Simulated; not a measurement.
**Te2Pt: energy over volume and cell shape**

How does the energy of Te2Pt (P-3m1, No. 164; 3 atoms in the cell) change over two coordinates at once? A grid of runs gives the map.

The COD entry's cell or inner coordinates are ideal or old and differ from later refinements, so a difference from it is no clean test against experiment.

Method: DFT PBEsol, scalar-relativistic, plane waves, PAW.

16 further runs of the same task are left out: 16 set aside as unsound or not needed.

**What was measured.**

From “New three-dimensional dispersion in the type-II Dirac semimetals PtTe2 and PdTe2 revealed through Angle Resolved Photoemission Spectroscopy”, 2024, arxiv:2312.15371, for a bulk crystal of Te2Pt: lattice constant a 4.025 Å.

From “Transport properties of semimetallic transition metal dichalcogenides”, 2018, arxiv:1807.08227, for a bulk crystal of Te2Pt: lattice constant c 5.2235 Å.

How close the calculation comes is told below.

### 1 The system as given

It takes space group P-3m1 (No. 164, trigonal). Conventional cell: a = 4.018 Å, b = 4.018 Å, c = 5.212 Å, α = 90.00°, β = 90.00°, γ = 120.00°. Te (site symmetry 3m) has 3 Pt at 2.66 Å as nearest neighbours. Pt (site symmetry -3m) has 6 Te at 2.66 Å as nearest neighbours.

Coordinates:

```
Te Pt
1.0
     4.01800    0.00000    0.00000
    -2.00900    3.47969    0.00000
     0.00000    0.00000    5.21200
Te Pt
2 1
Direct
  0.33333 0.66667 0.25000
  0.66667 0.33333 0.75000
  0.00000 0.00000 0.00000
```

The structure comes from the Crystallography Open Database.

### 2 A first look at the start

The input, input.yaml:

```yaml
crystal:
  lattice:
    - [4.0179999686, 0.0, 0.0]
    - [-2.0089999843, 3.4796900453, 0.0]
    - [0.0, 0.0, 5.212]
  atoms:
    - { symbol: Te, position: [0.3333333333, 0.6666666667, 0.25] }
    - { symbol: Te, position: [0.6666666667, 0.3333333333, 0.75] }
    - { symbol: Pt, position: [0.0, 0.0, 0.0] }
basis:
  ecutwfc: 420
kpoints:
  mp_grid: { grid: [6, 6, 4] }
hamiltonian:
  xc: pbesol
  pseudopotentials: { kind: paw, paw: { folder: soft_1 } }
scf:
  occupations: { method: gaussian, width: 0.1 }
output:
  forces: true
  stress: true
  eigenvalues: true
```

Run with:

```bash
> dft run input.yaml --threads 1 --pin off --max-ram 2048MiB --backend cpu --events-out ev --progress --plain --runs-dir out
```

Standard output, cut to the lines that bear on the results:

```text
[...]
SCF converged after 7 iterations
Free energy (F): -26189.774579 eV
[...]
E sigma→0 (E₀):  -26189.772565 eV
Entropy (-TS):   -0.004030 eV (-1.343 meV/atom)
Fermi energy:    13.856878 eV
[...]
--- Forces (eV/Å), atoms counted from 1 ---
  atom   1  Te     0.00000000    -0.00000000     0.71315847
  atom   2  Te    -0.00000000     0.00000000    -0.71315847
  atom   3  Pt    -0.00000000     0.00000000     0.00000000
[...]
--- Stress (GPa, compression-positive) ---
        3.460359      -0.000000      -0.000000
       -0.000000       3.460359      -0.000000
       -0.000000      -0.000000       2.866704
  P = ⅓ Tr σ = 3.2625 GPa (32.625 kbar)
--- Band table (eV; the first three rows and the last of 24) ---
[...]
```

Wall time 1 s (1 thread of AMD EPYC 9R45 (Zen 5), shared host); peak memory 0.41 GiB.

Read-out: pressure 3.3 GPa, largest force 0.71 eV/Å, gap on this mesh none (metal). With stress or forces this large, a rough relaxation on a coarse mesh goes ahead of the careful one.

### 3 Rough relaxation on the coarse mesh

input.yaml, as its differences from that of step 2:

```diff
@@ -22 +22,6 @@
   eigenvalues: true
+relax:
+  adjacent_minimum: "off"
+  f_tol: 0.05
+  max_steps: 80
+  cell: { stress_tol: 0.5 }
```

Run with:

```bash
> dft run input.yaml --threads 1 --pin off --max-ram 2048MiB --backend cpu --events-out ev --progress --plain --runs-dir out
```

Standard output:

```text
Warning: <dir> the record states the generating functional pbe (its physics header spells it `PBE`), which answers neither for hamiltonian.xc's functional nor for the pbesol family's — results may be inconsistent (PPs are generated against a specific XC)
Warning: <dir> the record states the generating functional pbe (its physics header spells it `PBE`), which answers neither for hamiltonian.xc's functional nor for the pbesol family's — results may be inconsistent (PPs are generated against a specific XC)
Warning: RAYON_NUM_THREADS=1 ignored (pool sized by the plan → 1); use --threads N
Engine: dft, x86_64-unknown-linux-gnu
Pseudopotentials: kind: paw
Pseudopotential: Te, paw, valence charge 16, recommended cutoff 420 eV (normal), <dir>
Pseudopotential: Pt, paw, valence charge 18, recommended cutoff 420 eV (normal), <dir>
Functional definition: PBEsol
  exchange = pbesol_x
  correlation = pbesol_c
Crystal: 3 atoms, lattice volume = 72.871 Å³
Basis set: ecut = 420 eV, 1409 PW (Γ), exchange–correlation on 54×54×72 points (8 copies of the dense FFT grid, shifted against one another)
Bands: 30, of which v1, the nominal top of the filled ones, is band 25 counted from 1 (24 counted from 0)
Symmetry: 12 space group operations
Space group: P-3m1 (ITA 164), of the structure as read, at distance tolerance 4.2e-5 Å
k-points: 24 of 144
Non-local potential: Te, projectors of the file, l = 0: 2, l = 1: 2, l = 2: 2, l = 3: 1
Non-local potential: Pt, projectors of the file, l = 0: 3, l = 1: 2, l = 2: 2, l = 3: 1
PAW form: soft (Blöchl's): semilocal exchange-correlation on the pseudo side does not see the compensation charge
PAW frozen core: Te, regenerated for the run's functional, and the local potential with it (the file was generated under x = pbe(κ = 0.804, μ = 0.2195149727645171), c = pbe(β = 0.06672455060314922))
PAW frozen core: Pt, regenerated for the run's functional, and the local potential with it (the file was generated under x = pbe(κ = 0.804, μ = 0.2195149727645171), c = pbe(β = 0.06672455060314922))
PAW one-centre angular grid: Te, 590 points (default); XC on 64 Gauss nodes
PAW one-centre angular grid: Pt, 590 points (default); XC on 64 Gauss nodes
Initial density: superposition of atomic densities (chi_scale 0.1, normalization cell, long waves kept (reshape's long-wave potential 0.01 eV rms))
Initial wavefunctions: pseudopotential atomic-orbital guess
Functional: x = pbesol(κ = 0.804, μ = 0.12345679012345678), c = pbesol(β = 0.046)
SCF iter   1: F=—  HF=-26190.832172 eV  |F-HF|=—  |Δ(HF+E_count)|=         —  Δρ=7.86e-2  dr2=5.92e0  ethr=3.10e-3  ⟨swp⟩=7.8  Hψ=3369  notcnv=0
preconditioner: auto → Resta (q_TF=auto, 2.562 Å⁻¹)  ε∞=6.2  [insulator: Δε(μ)=0.542 eV  Ē_g=8.929 eV  σ=0.100 eV  W_gap=0.51  n_scr=22 (ndim 8)  ℏωp=20.4 eV  f_vac=0.006  D(μ)=1.25/eV (n_scr^D=2)  ε∞_Penn≈6.2]
SCF iter   2: F=—  HF=-26189.970887 eV  |F-HF|=—  |Δ(HF+E_count)|=   8.61e-1  Δρ=3.49e-2  dr2=1.18e0  ethr=3.10e-3  ⟨swp⟩=2.2  Hψ=1173  notcnv=0  defer=17
SCF iter   3: F=—  HF=-26189.775986 eV  |F-HF|=—  |Δ(HF+E_count)|=   1.95e-1  Δρ=5.24e-3  dr2=1.66e-2  ethr=2.37e-3  ⟨swp⟩=2.0  Hψ=976  notcnv=0  defer=17
SCF iter   4: F=—  HF=-26189.774558 eV  |F-HF|=—  |Δ(HF+E_count)|=   1.43e-3  Δρ=5.56e-4  dr2=1.36e-4  ethr=3.32e-5  ⟨swp⟩=2.9  Hψ=1556  notcnv=0  defer=17
SCF iter   5: F=—  HF=-26189.774581 eV  |F-HF|=—  |Δ(HF+E_count)|=   2.34e-5  Δρ=1.48e-4  dr2=2.10e-5  ethr=2.72e-7  ⟨swp⟩=2.0  Hψ=1264  notcnv=0  defer=17
SCF iter   6: F=—  HF=-26189.774579 eV  |F-HF|=—  |Δ(HF+E_count)|=   2.25e-6  Δρ=3.85e-5  dr2=1.11e-6  ethr=4.19e-8  ⟨swp⟩=2.0  Hψ=968  notcnv=0  defer=17
SCF iter   7: F=-26189.774579 eV  HF=-26189.774579 eV  |F-HF|=3.85e-8  |Δ(HF+E_count)|=   3.42e-7  Δρ=9.92e-6  dr2=7.91e-8  ethr=2.00e-10  ⟨swp⟩=10.7  Hψ=4041  notcnv=0
SCF 1 converged in 7 iterations: F = -26189.774579 eV  dr2 = 7.91e-8
relax step   1: F+E_penalty+E_count = -26189.77457944 eV  Δ(F+E_penalty+E_count) = +0.000e0 eV  max|allowed force component| = 7.132e-1 eV/Å  Δτ_max = 0.0000 Å  P = +3.262 GPa  Ω = 72.871 Å³  (7 SCF iters, dr2 threshold 1.00e-7 eV, accepted)
Crystal: 3 atoms, lattice volume = 73.194 Å³
Initial density: handed on by an earlier stage of this run
Initial wavefunctions: those handed on with the density
iter 1 solved again at ethr=1.65e-4 eV; its pass at ethr=3.10e-3 eV (dr2=8.26e-2 eV) is discarded
SCF iter   1: F=—  HF=-26189.630318 eV  |F-HF|=—  |Δ(HF+E_count)|=         —  Δρ=1.09e-2  dr2=8.43e-2  ethr=1.65e-4  ⟨swp⟩=1.1  Hψ=3902  notcnv=0
preconditioner: auto → Resta (q_TF=auto, 2.560 Å⁻¹)  ε∞=6.5  [insulator: Δε(μ)=0.174 eV  Ē_g=8.702 eV  σ=0.100 eV  W_gap=0.68  n_scr=22 (ndim 8)  ℏωp=20.4 eV  f_vac=0.004  D(μ)=1.54/eV (n_scr^D=8)  ε∞_Penn≈6.5]
SCF iter   2: F=—  HF=-26189.620798 eV  |F-HF|=—  |Δ(HF+E_count)|=   9.52e-3  Δρ=5.74e-3  dr2=2.08e-2  ethr=1.65e-4  ⟨swp⟩=1.0  Hψ=720  notcnv=0
SCF iter   3: F=—  HF=-26189.618371 eV  |F-HF|=—  |Δ(HF+E_count)|=   2.43e-3  Δρ=8.34e-4  dr2=5.88e-4  ethr=4.16e-5  ⟨swp⟩=2.0  Hψ=845  notcnv=0
SCF iter   4: F=—  HF=-26189.618379 eV  |F-HF|=—  |Δ(HF+E_count)|=   8.16e-6  Δρ=1.74e-4  dr2=2.61e-5  ethr=1.18e-6  ⟨swp⟩=2.0  Hψ=987  notcnv=0
SCF iter   5: F=—  HF=-26189.618387 eV  |F-HF|=—  |Δ(HF+E_count)|=   7.76e-6  Δρ=5.28e-5  dr2=2.95e-6  ethr=5.23e-8  ⟨swp⟩=2.9  Hψ=1409  notcnv=0
SCF iter   6: F=-26189.618387 eV  HF=-26189.618387 eV  |F-HF|=5.22e-8  |Δ(HF+E_count)|=   8.06e-8  Δρ=1.66e-5  dr2=2.44e-7  ethr=6.00e-10  ⟨swp⟩=5.2  Hψ=3643  notcnv=0
SCF 2 converged in 6 iterations: F = -26189.618387 eV  dr2 = 2.44e-7
relax step   2: F+E_penalty+E_count = -26189.61838703 eV  Δ(F+E_penalty+E_count) = +1.562e-1 eV  max|allowed force component| = 1.243e0 eV/Å  Δτ_max = 0.1948 Å  P = -4.328 GPa  Ω = 73.194 Å³  energy of the carried Pulay correction = -1.010e-4 eV  (6 SCF iters, dr2 threshold 3.00e-7 eV, rejected (line search))
Crystal: 3 atoms, lattice volume = 73.299 Å³
iter 1 solved again at ethr=6.94e-5 eV; its pass at ethr=3.10e-3 eV (dr2=3.47e-2 eV) is discarded
SCF iter   1: F=—  HF=-26189.819965 eV  |F-HF|=—  |Δ(HF+E_count)|=         —  Δρ=7.39e-3  dr2=3.65e-2  ethr=6.94e-5  ⟨swp⟩=1.8  Hψ=3802  notcnv=0
preconditioner: auto → LDOS  [insulator: Δε(μ)=0.136 eV  Ē_g=8.928 eV  σ=0.100 eV  W_gap=0.65  n_scr=22 (ndim 8)  ℏωp=20.3 eV  f_vac=0.011  D(μ)=0.77/eV (n_scr^D=2)  ε∞_Penn≈6.2  β→1.0]
SCF iter   2: F=—  HF=-26189.822030 eV  |F-HF|=—  |Δ(HF+E_count)|=   2.07e-3  Δρ=5.98e-3  dr2=4.41e-2  ethr=6.94e-5  ⟨swp⟩=2.0  Hψ=1415  notcnv=0
SCF iter   3: F=—  HF=-26189.813979 eV  |F-HF|=—  |Δ(HF+E_count)|=   8.05e-3  Δρ=7.26e-4  dr2=2.85e-4  ethr=6.94e-5  ⟨swp⟩=2.0  Hψ=962  notcnv=0
SCF iter   4: F=—  HF=-26189.813982 eV  |F-HF|=—  |Δ(HF+E_count)|=   2.76e-6  Δρ=1.31e-4  dr2=1.20e-5  ethr=5.70e-7  ⟨swp⟩=2.0  Hψ=1377  notcnv=0
SCF iter   5: F=—  HF=-26189.813977 eV  |F-HF|=—  |Δ(HF+E_count)|=   4.85e-6  Δρ=3.71e-5  dr2=1.38e-6  ethr=2.41e-8  ⟨swp⟩=2.0  Hψ=1309  notcnv=0
SCF iter   6: F=—  HF=-26189.813982 eV  |F-HF|=—  |Δ(HF+E_count)|=   5.05e-6  Δρ=1.04e-5  dr2=4.76e-8  ethr=2.75e-9  ⟨swp⟩=2.0  Hψ=1211  notcnv=0
SCF iter   7: F=—  HF=-26189.813982 eV  |F-HF|=—  |Δ(HF+E_count)|=   2.33e-8  Δρ=2.59e-6  dr2=3.72e-9  ethr=9.51e-11  ⟨swp⟩=2.0  Hψ=1209  notcnv=0
SCF iter   8: F=-26189.813982 eV  HF=-26189.813982 eV  |F-HF|=4.00e-11  |Δ(HF+E_count)|=   1.28e-9  Δρ=3.73e-7  dr2=4.86e-11  ethr=6.00e-12  ⟨swp⟩=6.8  Hψ=2829  notcnv=0
SCF 3 converged in 8 iterations: F = -26189.813982 eV  dr2 = 4.86e-11
relax step   3: F+E_penalty+E_count = -26189.81398203 eV  Δ(F+E_penalty+E_count) = -3.940e-2 eV  max|allowed force component| = 1.748e-1 eV/Å  Δτ_max = 0.0684 Å  P = -0.740 GPa  Ω = 73.299 Å³  energy of the carried Pulay correction = -1.338e-4 eV  (8 SCF iters, accepted)
Crystal: 3 atoms, lattice volume = 73.100 Å³
iter 1 solved again at ethr=7.43e-7 eV; its pass at ethr=3.10e-3 eV (dr2=3.72e-4 eV) is discarded
SCF iter   1: F=—  HF=-26189.816929 eV  |F-HF|=—  |Δ(HF+E_count)|=         —  Δρ=7.53e-4  dr2=4.22e-4  ethr=7.43e-7  ⟨swp⟩=3.0  Hψ=3953  notcnv=0
preconditioner: auto → LDOS  [insulator: Δε(μ)=0.159 eV  Ē_g=8.980 eV  σ=0.100 eV  W_gap=0.71  n_scr=22 (ndim 8)  ℏωp=20.4 eV  f_vac=0.010  D(μ)=0.84/eV (n_scr^D=2)  ε∞_Penn≈6.1  β→1.0]
SCF iter   2: F=—  HF=-26189.816925 eV  |F-HF|=—  |Δ(HF+E_count)|=   4.26e-6  Δρ=5.10e-4  dr2=3.76e-4  ethr=7.43e-7  ⟨swp⟩=2.0  Hψ=1298  notcnv=0
SCF iter   3: F=—  HF=-26189.816856 eV  |F-HF|=—  |Δ(HF+E_count)|=   6.85e-5  Δρ=9.75e-5  dr2=9.28e-6  ethr=7.43e-7  ⟨swp⟩=2.0  Hψ=875  notcnv=0
SCF iter   4: F=—  HF=-26189.816860 eV  |F-HF|=—  |Δ(HF+E_count)|=   3.54e-6  Δρ=1.18e-5  dr2=8.28e-8  ethr=6.00e-10  ⟨swp⟩=6.0  Hψ=3801  notcnv=0
SCF iter   5: F=-26189.816860 eV  HF=-26189.816860 eV  |F-HF|=2.20e-9  |Δ(HF+E_count)|=   9.15e-9  Δρ=2.50e-6  dr2=4.17e-9  ethr=1.66e-10  ⟨swp⟩=2.4  Hψ=2655  notcnv=0
SCF 4 converged in 5 iterations: F = -26189.816860 eV  dr2 = 4.17e-9
relax step   4: F+E_penalty+E_count = -26189.81685996 eV  Δ(F+E_penalty+E_count) = -2.878e-3 eV  max|allowed force component| = 1.414e-2 eV/Å  Δτ_max = 0.0115 Å  P = -0.041 GPa  Ω = 73.100 Å³  energy of the carried Pulay correction = -7.167e-5 eV  (5 SCF iters, dr2 threshold 3.00e-7 eV, accepted)
Initial wavefunctions: pseudopotential atomic-orbital guess (no wavefunctions were taken with the density)
iter 1 solved again at ethr=1.44e-7 eV; its pass at ethr=3.10e-3 eV (dr2=7.18e-5 eV) is discarded
SCF iter   1: F=—  HF=-26189.816909 eV  |F-HF|=—  |Δ(HF+E_count)|=         —  Δρ=9.81e-5  dr2=1.65e-7  ethr=1.44e-7  ⟨swp⟩=3.4  Hψ=5195  notcnv=0
preconditioner: auto → LDOS  [insulator: Δε(μ)=0.155 eV  Ē_g=8.982 eV  σ=0.100 eV  W_gap=0.70  n_scr=22 (ndim 8)  ℏωp=20.4 eV  f_vac=0.010  D(μ)=0.86/eV (n_scr^D=2)  ε∞_Penn≈6.1  β→1.0]
SCF iter   2: F=—  HF=-26189.816927 eV  |F-HF|=—  |Δ(HF+E_count)|=   1.86e-5  Δρ=4.30e-6  dr2=1.26e-8  ethr=3.30e-10  ⟨swp⟩=2.0  Hψ=1320  notcnv=0
SCF iter   3: F=—  HF=-26189.816927 eV  |F-HF|=—  |Δ(HF+E_count)|=   2.64e-9  Δρ=3.14e-6  dr2=8.73e-9  ethr=6.00e-12  ⟨swp⟩=8.1  Hψ=3775  notcnv=0
SCF iter   4: F=-26189.816927 eV  HF=-26189.816927 eV  |F-HF|=1.09e-9  |Δ(HF+E_count)|=   2.20e-9  Δρ=1.22e-6  dr2=1.10e-9  ethr=6.00e-12  ⟨swp⟩=3.1  Hψ=2879  notcnv=0
SCF 5 converged in 4 iterations: F = -26189.816927 eV  dr2 = 1.10e-9
relax step   5: F+E_penalty+E_count = -26189.81692743 eV  Δ(F+E_penalty+E_count) = -6.748e-5 eV  max|allowed force component| = 1.419e-2 eV/Å  Δτ_max = 0.0000 Å  P = -0.043 GPa  Ω = 73.100 Å³  stress off target by 1.03e-1 GPa  SCF on the basis re-selected at this cell (its energy is not comparable with the rows above)  (4 SCF iters)
basis re-selected at this cell: Δ(F+E_penalty+E_count) = -6.748e-5 eV, ΔP = -0.003 GPa vs the last step (what re-selecting the basis moved, of the pressure what is left beyond the Pulay correction that the steps carried, after the strain that the cell walked since its last selection, with what the two solves' SCF thresholds leave and, on support functions, any second-order correction that the steps lacked; it is no measure of the basis error at this ecutwfc). This SCF's stress stands 1.03e-1 GPa from its target on what of the cell is left free (relax.cell.stress_tol is 5.00e-1 GPa) and its largest allowed force component is 1.42e-2 eV/Å (relax.f_tol is 5.00e-2 eV/Å): within both
SCF converged after 4 iterations
Free energy (F): -26189.816927 eV
Harris-Foulkes:  -26189.816927 eV  (|F-HF|=1.09e-9)
Internal energy: -26189.812651 eV  (E = F + TS)
E sigma→0 (E₀):  -26189.814789 eV
Entropy (-TS):   -0.004276 eV (-1.425 meV/atom)
Fermi energy:    13.701401 eV
--- Per-component energies (eV) ---
  E_band       = -701.704368
  E_kinetic    = 943.983616
  E_local      = -5146.137100  (includes V_loc(G=0)·N_el)
  E_nonlocal   = 342.087840
  E_hartree    = 2372.927439
  E_xc         = -475.875401
  E_vxc        = -477.103545  (∫ρ·V_xc dr)
  E_paw        = -18531.839769  (= ΣΔE_a)
  E_vpaw       = -1110.393416  (= ΣTr[D̂ρ^β])
  E_aug_tail   = 0.001257  (compensation charges beyond the density's cutoff)
  E_ewald      = -5695.997187
  E_core_change = 1.036654  (= ΣΔE_core)
  E_smearing   = -0.004276  (= −TS)
  E_closure    = -0.000000  (closes the sum)
  Σ components = -26189.816927   (vs F -26189.816927, Δ=0.00e0)
--- Forces (eV/Å), atoms counted from 1 ---
  atom   1  Te    -0.00000000     0.00000000    -0.01418525
  atom   2  Te     0.00000000    -0.00000000     0.01418525
  atom   3  Pt     0.00000000     0.00000000     0.00000000
  max |Σ_I F_I| component: 3.47e-18 eV/Å
--- Stress (GPa, compression-positive) ---
       -0.013454      -0.000000      -0.000000
        0.000000      -0.013454       0.000000
       -0.000000       0.000000      -0.103053
  P = ⅓ Tr σ = -0.0433 GPa (-0.433 kbar)
--- Band table (eV; the first three rows and the last of 24) ---
  k-point 0: bands = ["-85.5531", "-39.6992", "-39.6992", "-39.6123", "-23.8007", "-23.8007", "-23.7876", "-23.7826", "-23.7798", "-23.7798", "-23.7796", "-23.7796", "-23.7738", "-23.7738", "-0.4022", "3.0726", "6.9102", "7.9585", "7.9585", "9.9289", "9.9289", "11.0118", "13.2061", "13.2061", "14.6366", "14.6366", "15.2447", "16.2714", "17.8645", "19.6306"]
  k-point 1: bands = ["-85.5531", "-39.6992", "-39.6992", "-39.6123", "-23.7983", "-23.7983", "-23.7873", "-23.7836", "-23.7836", "-23.7828", "-23.7787", "-23.7787", "-23.7734", "-23.7734", "-0.1052", "2.2059", "8.0046", "8.0069", "8.0069", "9.9088", "9.9088", "11.0917", "12.7809", "12.7809", "13.8206", "15.2826", "15.2826", "16.8246", "18.8009", "19.2565"]
  k-point 2: bands = ["-85.5531", "-39.6992", "-39.6992", "-39.6123", "-23.7946", "-23.7946", "-23.7874", "-23.7874", "-23.7869", "-23.7831", "-23.7793", "-23.7793", "-23.7727", "-23.7727", "0.5117", "1.1809", "8.0572", "8.0572", "9.1758", "9.8921", "9.8921", "11.3831", "12.2885", "12.4727", "12.4727", "15.9332", "15.9332", "17.8082", "18.7214", "18.7214"]
  k-point 23: bands = ["-85.5531", "-39.7015", "-39.7015", "-39.6120", "-23.7934", "-23.7934", "-23.7925", "-23.7844", "-23.7788", "-23.7788", "-23.7781", "-23.7764", "-23.7764", "-23.7764", "1.9509", "1.9509", "7.5788", "7.5788", "7.7631", "9.4757", "9.6572", "9.6572", "10.2033", "10.9975", "10.9975", "16.2263", "16.2263", "19.5180", "20.4280", "20.4280"]
--- Relaxed structure (4 steps of the walk, 3 accepted, 1 SCFs on fresh bases) ---
  F+E_penalty+E_count = -26189.81692743 eV   max|allowed force component| = 1.419e-2 eV/Å   (the final SCF, on the basis selected at the relaxed cell)
  cell:  # Å, volume = 73.1001 Å³
    - [4.037368691987093, 2.099696115224323e-33, -4.869195106571044e-19]
    - [-2.0186843459935466, 3.496463851704773, 2.43459755328552e-19]
    - [-6.316138649441656e-19, 3.204291347153805e-33, 5.1783420051363205]
  atoms:
    - { symbol: Te, position: [0.33333333333333326, 0.6666666666666665, 0.2609210781146182] }
    - { symbol: Te, position: [0.6666666666666665, 0.33333333333333326, 0.7390789218853818] }
    - { symbol: Pt, position: [1.2911859105569777e-34, 4.919799482364806e-35, -1.1591269220898192e-69] }
```

Wall time 5.3 s (1 thread of AMD EPYC 9R45 (Zen 5), shared host); peak memory 0.44 GiB.

The steps of the relaxation:

| step | E - E(step 1) (eV/cell) | largest force component (eV/Å) | pressure (GPa) | volume (Å³) |
| --- | --- | --- | --- | --- |
| 1 | 0.0000 | 0.7132 | 3.26 | 72.87 |
| 2 | 0.1562 | 1.2427 | -4.33 | 73.19 |
| 3 | -0.0394 | 0.1748 | -0.74 | 73.30 |
| 4 | -0.0423 | 0.0141 | -0.04 | 73.10 |
| 5 | -0.0423 | 0.0142 | -0.04 | 73.10 |

Step 1 is the start. Step 5 repeats the geometry before it on a plane-wave basis chosen anew for that cell, so its energy need not be comparable with the rows above. Step 2 was tried and not accepted.

|  | before | after | change |
| --- | --- | --- | --- |
| a (Å) | 4.018 | 4.037 | +0.5 % |
| b (Å) | 4.018 | 4.037 | +0.5 % |
| c (Å) | 5.212 | 5.178 | -0.6 % |
| volume (Å³/atom) | 24.29 | 24.37 | +0.3 % |
| shortest distance (Å) | 2.661 | 2.694 | +1.3 % |
| space group (0.01 Å) | P-3m1 | P-3m1 | same |

Forces and stress were held to the start's 12 operations: a distortion of lower symmetry was not tested.

(Part 1 of 4 ends here.)
